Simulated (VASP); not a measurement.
# BaO2 (I4/mmm) in VASP: settings compared, part 3 of 3

VASP 6.6.1.

**6. Relaxation of cell and atoms, BEEF-vdW**

Input file INCAR:

```
  PREC = Accurate
  ENCUT = 600
  EDIFF = 1E-6
  ISMEAR = -1
  SIGMA = 0.05
  LREAL = F
  LASPH = T
  NELM = 60
  ALGO = Normal
  ISIF = 3
  LWAVE = F
  LCHARG = F
  GGA = BF
  LUSE_VDW = T
  ZAB_VDW = -1.8867
  IBRION = 2
  NSW = 60
  EDIFFG = -0.01
```

Input file KPOINTS:

```
regular mesh
0
Gamma
  10 10 10
```

Input file POSCAR:

```
BaO2
1.0
   -1.9008000000      1.9008000000      3.3893000000
    1.9008000000     -1.9008000000      3.3893000000
    1.9008000000      1.9008000000     -3.3893000000
Ba O
1 2
Direct
    0.0000000000      0.0000000000      0.0000000000
    0.6093000000      0.6093000000      0.0000000000
    0.3907000000      0.3907000000      0.0000000000
```

Potentials or basis: VASP PAW PBE potentials, release 64 (Ba_sv, O).

Launch:

```console
$ cat potpaw_PBE.64/Ba_sv/POTCAR potpaw_PBE.64/O/POTCAR > POTCAR
$ mpirun -np 1 vasp_std > vasp.out
```

OUTCAR:

```text
PREC = Accurate
   ENCUT = 600
   EDIFF = 1E-6
   ISMEAR = -1
   LREAL = F
   LASPH = T
   NELM = 60
   ISIF = 3
   GGA = BF
   IBRION = 2
   NSW = 60
   EDIFFG = -0.01

 ion  position               nearest neighbor table
   1  0.000  0.000  0.000-   2 2.65   3 2.65   2 2.79   2 2.79   2 2.79   3 2.79   3 2.79   3 2.79
                             2 2.79   3 2.79
   2  0.609  0.609  0.000-   3 1.48   1 2.65   1 2.79   1 2.79   1 2.79   1 2.79
   3  0.391  0.391  0.000-   2 1.48   1 2.65   1 2.79   1 2.79   1 2.79   1 2.79

  LATTYP: Found a body centered tetragonal cell.
 ALAT       =     3.8016000000
 C/A-ratio  =     1.7830913300

  Lattice vectors:

 A1 = (  -1.9008000000,   1.9008000000,   3.3893000000)
 A2 = (   1.9008000000,  -1.9008000000,   3.3893000000)
 A3 = (   1.9008000000,   1.9008000000,  -3.3893000000)

Analysis of symmetry for initial positions (statically):
=====================================================================
 Subroutine PRICEL returns:
 Original cell was already a primitive cell.

 Routine SETGRP: Setting up the symmetry group for a
 body centered tetragonal supercell.

 Subroutine GETGRP returns: Found 16 space group operations
 (whereof 16 operations were pure point group operations)
 out of a pool of 16 trial point group operations.

The static configuration has the point symmetry D_4h.

Analysis of symmetry for dynamics (positions and initial velocities):
=====================================================================
 Subroutine PRICEL returns:
 Original cell was already a primitive cell.

 Routine SETGRP: Setting up the symmetry group for a
 body centered tetragonal supercell.

 Subroutine GETGRP returns: Found 16 space group operations
 (whereof 16 operations were pure point group operations)
 out of a pool of 16 trial point group operations.

The dynamic configuration has the point symmetry D_4h.

 Subroutine INISYM returns: Found 16 space group operations
 (whereof 16 operations are pure point group operations),
 and found     1 'primitive' translations

----------------------------------------------------------------------------------------

                                     Primitive cell

  volume of cell :      48.9827

[... 117 lines left out ...]
   AEXX    =    0.0000 exact exchange contribution
   IVDW_NL    =     1    kernel type
   BPARAM     = 6.3000
   IVDW    =     0    specifies the selected vdW correction
   LEPSILON=     F    determine dielectric tensor
   LRPA    =     F    only Hartree local field effects (RPA)
 conjugate gradient relaxation of ions
 non-spin polarized calculation
  energy-cutoff  :      600.00
  volume of cell :       48.98
 maximum number of plane-waves:      1661
   NGX = 17   NGY = 17   NGZ = 17

--------------------------------------- Ionic step        1  -------------------------------------------

 number of electron      21.9999998 magnetization

 Free energy of the ion-electron system (eV)
  ---------------------------------------------------
  ext. energy  EPLUGINS =         0.00000000
  ---------------------------------------------------
  free energy    TOTEN  =       -12.33890422 eV

  energy without entropy =      -12.33890422  energy(sigma->0) =      -12.33890422

 E-fermi :   3.4255     XC(G=0): -10.0069

 val. band max:        2.2840017254   @ k =   0.5000   0.5000   0.5000
 cond. band min:       4.7043157589   @ k =   0.5000   0.5000   0.5000
 fundamental gap:      2.4203140335
 Fermi energy:         3.4254816053

 k-point     1 :       0.0000    0.0000    0.0000
  band No.  band energies     occupation
      1     -24.0752      2.00000
      2     -18.3980      2.00000
      3     -12.1727      2.00000
      4      -8.8013      2.00000
      5      -8.7880      2.00000
      6      -8.7880      2.00000
      7      -3.8666      2.00000
      8      -1.1448      2.00000
      9      -1.1448      2.00000
     10       1.1447      2.00000
     11       1.1447      2.00000
     12       5.8345      0.00000
     13       7.3365      0.00000
     14       7.5994      0.00000
[... 527 lines left out ...]
  energy  without entropy=      -12.3981202537  energy(sigma->0) =      -12.39812025

Total vdW correction in eV:      3.6566606

[... ionic steps 4 to 7 ...]

--------------------------------------- Ionic step        8  -------------------------------------------

 number of electron      22.0000000 magnetization

------------------------ aborting loop because EDIFF is reached ----------------------------------------
[... 73 lines left out ...]
--------------------------------------- Ionic step       10  -------------------------------------------

 number of electron      22.0000000 magnetization

 Free energy of the ion-electron system (eV)
  ---------------------------------------------------
  ext. energy  EPLUGINS =         0.00000000
  ---------------------------------------------------
  free energy    TOTEN  =       -12.41629830 eV

  energy without entropy =      -12.41629830  energy(sigma->0) =      -12.41629830

 E-fermi :   2.8819     XC(G=0):  -9.5828

 val. band max:        1.8137942349   @ k =   0.5000   0.5000   0.5000
 cond. band min:       4.3821249659   @ k =   0.5000   0.5000   0.5000
 fundamental gap:      2.5683307310
 Fermi energy:         2.8819052826

 k-point     1 :       0.0000    0.0000    0.0000
  band No.  band energies     occupation
      1     -24.6729      2.00000
      2     -18.4004      2.00000
      3     -12.6085      2.00000
      4      -9.5495      2.00000
      5      -9.4813      2.00000
      6      -9.4813      2.00000
      7      -3.9403      2.00000
      8      -1.3843      2.00000
      9      -1.3843      2.00000
     10       0.8622      2.00000
     11       0.8622      2.00000
     12       5.3392      0.00000
     13       6.5646      0.00000
     14       6.6015      0.00000
[... 449 lines left out ...]
  energy  without entropy=      -12.4162982978  energy(sigma->0) =      -12.41629830

Total vdW correction in eV:      3.6957951

 reached required accuracy - stopping structural energy minimisation
```

It took 9.3 min on 1 thread of Intel Xeon 6975P-C (Granite Rapids), shared host; peak memory 0.53 GiB.

Results:

| Quantity | Value |
| --- | --- |
| Free energy | -12.4163 eV |
| Relaxed volume | 17.70 Å³/atom |
| Relaxed cell | a = 4.465 Å, b = 4.465 Å, c = 4.465 Å, α = 128.45°, β = 128.45°, γ = 75.90° |
| Space group after relaxing (to 0.05 Å) | I4/mmm (No. 139) |
| Energy gained by relaxing | 25.8 meV/atom |
| Ionic steps | 10 |
| Pressure after relaxing | 0.0 GPa |
| Band gap on the k mesh | 2.57 eV, direct |

Step by step:
| step | energy change (eV) | largest force (eV/Å) | pressure (GPa) | volume (Å³) |
| --- | --- | --- | --- | --- |
| 1 | 0.0000 | 0.4562 | 6.60 | 48.98 |
| 2 | -0.0252 | 1.2748 | -2.38 | 53.91 |
| 3 | -0.0592 | 0.6298 | 1.04 | 51.65 |
| 4 | -0.0743 | 0.1600 | -0.30 | 53.40 |
| 5 | -0.0758 | 0.0317 | -0.02 | 53.00 |
| 6 | -0.0768 | 0.0270 | -0.06 | 53.04 |
| 7 | -0.0774 | 0.0197 | -0.05 | 53.10 |
| 8 | -0.0774 | 0.0190 | -0.05 | 53.10 |
| 9 | -0.0774 | 0.0406 | 0.06 | 53.06 |
| 10 | -0.0774 | 0.0005 | 0.00 | 53.09 |

Final structure:
```
CELL_PARAMETERS angstrom
-1.94162 1.94162 3.52057
1.94162 -1.94162 3.52057
1.94162 1.94162 -3.52057
ATOMIC_POSITIONS crystal
Ba 0.00000 0.00000 0.00000
O 0.60766 0.60766 0.00000
O 0.39234 0.39234 0.00000
```

Caveat: the PAW data sets were made with another functional, which shifts forces and pressure a little; spin-orbit coupling is left out, which moves the levels of the heavy elements.

**7. The reference run**

An earlier run on the cell as given: functional PBE; potentials or basis VASP PAW PBE potentials, release 64 (Ba_sv, O); cutoff 520 eV; k mesh 10 × 10 × 10; occupations fermi-dirac, width 0.05 eV; no spin polarisation.

* Pressure: 5.1 GPa
* Largest force: 0.285 eV/Å
* Band gap on the k mesh: 2.16 eV, direct

**8. The runs side by side**

```tsv
task	level	cell	cutoff (eV)	gap on the mesh (eV)	pressure (GPa)	relaxed volume (Å³/atom)	largest force (eV/Å)
relaxation of cell and atoms	vdW-DF	relaxed	600	2.63	0.0	18.11	-
relaxation of cell and atoms	optB88-vdW	relaxed	600	2.39	0.1	17.00	0.01
relaxation of cell and atoms	vdW-DF-cx	relaxed	600	2.23	0.0	16.59	-
relaxation of cell and atoms	rev-vdW-DF2	relaxed	600	2.24	0.0	16.85	-
relaxation of cell and atoms	BEEF-vdW	relaxed	600	2.57	0.0	17.70	-
single point	PBE	as given	520	2.16	5.1	-	0.29
```

Alike in all rows: potentials or basis VASP PAW PBE potentials, release 64 (Ba_sv, O); no spin polarisation; k mesh 10 × 10 × 10; smearing fermi-dirac 0.05 eV.

Caveats: spin-orbit coupling is left out, which moves the levels of the heavy elements; the PAW data sets were made with another functional, which shifts forces and pressure a little (some runs); the volume moved by +11 % from the deposited cell, more than functionals usually miss (some runs).

Absolute energies hang on the potentials; compare differences alone.
